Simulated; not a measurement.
A plane-wave DFT run (scalar-relativistic PAW potentials unless the input names others): input and command.

```yaml
crystal:
  lattice:
    - [-3.0261888788, 3.0261888788, 2.4416174514]
    - [3.0261888788, -3.0261888788, 2.4416174514]
    - [3.0261888788, 3.0261888788, -2.4416174514]
  atoms:
    - { symbol: Al, position: [0.6587211841, 0.1587211841, 0.8174423682] }
    - { symbol: Al, position: [0.1587211841, 0.3412788159, 0.5] }
    - { symbol: Al, position: [0.3412788159, 0.8412788159, 0.1825576318] }
    - { symbol: Al, position: [0.8412788159, 0.6587211841, 0.5] }
    - { symbol: Cu, position: [0.25, 0.25, 0.0] }
    - { symbol: Cu, position: [0.75, 0.75, 0.0] }
basis:
  ecutwfc: 420
kpoints:
  mp_grid: { grid: [1, 1, 1] }
hamiltonian:
  xc: lda
scf:
  occupations: { method: gaussian, width: 0.1 }
  max_iter: 60
output:
  forces: true
  eigenvalues: true
  stress: true
```

```bash
dft run input.yaml --threads 1 --pin off --max-ram 2560MiB --backend cpu --events-out ev --progress --plain --runs-dir out
```

Abridged log:
```
Pseudopotentials: kind: paw
Pseudopotential: Al, paw, valence charge 3, recommended cutoff 420 eV (normal)
Pseudopotential: Cu, paw, valence charge 19, recommended cutoff 420 eV (normal)
Functional definition: SPW92
Crystal: 6 atoms, lattice volume = 89.440 Å³
Basis set: ecut = 420 eV, 1713 PW (Γ)
Bands: 31, of which v1, the nominal top of the filled ones, is band 25 counted from 1 (24 counted from 0)
Symmetry: 16 space group operations
Space group: I4/mcm (ITA 140), of the structure as read, at distance tolerance 4.5e-5 Å
k-points: 1
Initial density: superposition of atomic densities (neutral atoms: chi_scale 0, normalization atom), corrected by the library's trained network
Initial wavefunctions: pseudopotential atomic-orbital guess
Functional: x = slater, c = lda
SCF iter   1: F=—  HF=-15151.540162 eV  |F-HF|=—  |Δ(HF+E_count)|=         —  Δρ=1.07e-1  dr2=6.70e0  ethr=1.77e-3  ⟨swp⟩=6.0  Hψ=134  notcnv=0
SCF iter   2: F=—  HF=-15151.212926 eV  |F-HF|=—  |Δ(HF+E_count)|=   3.27e-1  Δρ=4.92e-2  dr2=5.51e0  ethr=1.77e-3  ⟨swp⟩=3.0  Hψ=70  notcnv=0  defer=1
SCF iter   3: F=—  HF=-15150.628019 eV  |F-HF|=—  |Δ(HF+E_count)|=   5.85e-1  Δρ=1.72e-2  dr2=4.52e-1  ethr=1.77e-3  ⟨swp⟩=3.0  Hψ=62  notcnv=0
SCF iter   4: F=—  HF=-15150.556930 eV  |F-HF|=—  |Δ(HF+E_count)|=   7.11e-2  Δρ=9.73e-3  dr2=1.46e-1  ethr=9.04e-4  ⟨swp⟩=1.0  Hψ=31  notcnv=0
SCF iter   5: F=—  HF=-15150.638672 eV  |F-HF|=—  |Δ(HF+E_count)|=   8.17e-2  Δρ=3.03e-2  dr2=1.41e0  ethr=2.92e-4  ⟨swp⟩=2.0  Hψ=54  notcnv=0  recentre
SCF iter   6: F=—  HF=-15150.528318 eV  |F-HF|=—  |Δ(HF+E_count)|=   1.10e-1  Δρ=6.12e-3  dr2=3.70e-2  ethr=2.92e-4  ⟨swp⟩=2.0  Hψ=60  notcnv=0
SCF iter   7: F=—  HF=-15150.525363 eV  |F-HF|=—  |Δ(HF+E_count)|=   2.96e-3  Δρ=1.45e-3  dr2=1.58e-3  ethr=7.40e-5  ⟨swp⟩=1.0  Hψ=31  notcnv=0
SCF iter   8: F=—  HF=-15150.525252 eV  |F-HF|=—  |Δ(HF+E_count)|=   1.10e-4  Δρ=5.63e-4  dr2=8.10e-4  ethr=3.16e-6  ⟨swp⟩=1.0  Hψ=31  notcnv=0
SCF iter   9: F=—  HF=-15150.525186 eV  |F-HF|=—  |Δ(HF+E_count)|=   6.65e-5  Δρ=8.89e-5  dr2=1.36e-5  ethr=1.62e-6  ⟨swp⟩=1.0  Hψ=31  notcnv=0
SCF iter  10: F=—  HF=-15150.525213 eV  |F-HF|=—  |Δ(HF+E_count)|=   2.71e-5  Δρ=3.30e-5  dr2=1.84e-6  ethr=2.73e-8  ⟨swp⟩=2.0  Hψ=33  notcnv=0
SCF iter  11: F=-15150.525213 eV  HF=-15150.525213 eV  |F-HF|=5.73e-8  |Δ(HF+E_count)|=   1.78e-7  Δρ=1.14e-5  dr2=9.44e-8  ethr=2.00e-10  ⟨swp⟩=3.0  Hψ=117  notcnv=0
SCF 1 converged in 11 iterations: F = -15150.525213 eV  dr2 = 9.44e-8
SCF converged after 11 iterations
Free energy (F): -15150.525213 eV
Harris-Foulkes:  -15150.525213 eV  (|F-HF|=5.73e-8)
Internal energy: -15150.358339 eV  (E = F + TS)
E sigma→0 (E₀):  -15150.441776 eV
Entropy (-TS):   -0.166874 eV (-27.812 meV/atom)
Fermi energy:    9.024625 eV
--- Forces (eV/Å), atoms counted from 1 ---
  atom   1  Al     1.24912594     1.24912594     0.00000000
  atom   2  Al    -1.24912594     1.24912594     0.00000000
  atom   3  Al    -1.24912594    -1.24912594     0.00000000
  atom   4  Al     1.24912594    -1.24912594     0.00000000
  atom   5  Cu     0.00000000     0.00000000     0.00000000
  atom   6  Cu     0.00000000     0.00000000     0.00000000
--- Stress (GPa, compression-positive) ---
        0.792168       0.000000       0.000000
        0.000000       0.792168       0.000000
        0.000000       0.000000     -15.868880
  P = ⅓ Tr σ = -4.7615 GPa (-47.615 kbar)
```

What is wrong with this input?

The fault is one k-point for a small cell (kpoints.mp_grid.grid: [10, 10, 10] → [1, 1, 1], the first being the value of the sound run). Setting it back cures it. The run converged all the same, with an energy at zero smearing 2.3 eV/atom above the reference's, pressure -4.76 GPa, largest force 1.767 eV/Å, no gap on the mesh, so convergence alone doesn't show that an input is right. A reference run from the same start on usual settings converged with pressure -6.14 GPa, largest force 0.099 eV/Å, no gap on the mesh.

Time: 0.68 s on 1 thread of Arm Neoverse V2, with other jobs on the host, peak memory 0.26 GiB.